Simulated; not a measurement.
# Two states of GdCo5

```xyz
12
Lattice="2.5024 4.3342 0.0000 7.5071 -4.3342 0.0000 0.0000 0.0000 4.0250" Properties=species:S:1:pos:R:3 pbc="T T T"
Co    2.5024    0.0000    2.0125
Co    7.5071    0.0000    2.0125
Co    3.7535   -2.1671    2.0125
Co    1.2512    2.1671    2.0125
Co    6.2559   -2.1671    2.0125
Co    3.7535    2.1671    2.0125
Co    2.5021   -1.4446    0.0000
Co    7.5068   -1.4446    0.0000
Co    2.5021    1.4446    0.0000
Co    7.5068    1.4446    0.0000
Gd    0.0000    0.0000    0.0000
Gd    5.0047    0.0000    0.0000
```

Level: PBE; 420 eV; 4×2×5 Γ-centred mesh; fermi-dirac occupations (width 0.0767 eV); the program, fixed geometry.

State A: Co1 up, Co2 up, Co3 up, Co4 up, Co5 up, Co6 up, Co7 up, Co8 up, Co9 up, Co10 up, Gd11 down, Gd12 down (collinear spin). State B: Co1 up, Co2 up, Co3 up, Co4 up, Co5 up, Co6 up, Co7 up, Co8 up, Co9 up, Co10 up, Gd11 up, Gd12 up (collinear spin).

Problem. Which state is lower, and how do they differ?

Solution. State A is lower by 30.5 meV an atom at zero smearing; in free energy at this smearing B lies +29.4 meV an atom from A.

```csv
state,free energy (meV/atom),largest moment in a small sphere (μB),net moment (μB/cell),gap on mesh (eV),pressure (GPa),largest force (eV/Å)
A,0.0,7.14,0.16,metal,-6.2,0.01
B,29.4,6.75,28.41,metal,-6.0,0.01
```

Origin: a database entry at a rescaled volume. Caveats: the k mesh is coarse if the cell is a metal; f shells without a U or exact exchange are poorly placed.

Of two timed runs behind this (inputs of 12 atoms), the shorter took 2.6 min of wall time and the longer 5.5 min, on 2 threads of Arm Neoverse V2. Launch command: `dft run input.yaml --threads 2 --pin off --max-ram 5120MiB --backend cpu --events-out ev --progress --plain --runs-dir out`. The hosts were shared with other jobs. The program was a development build.
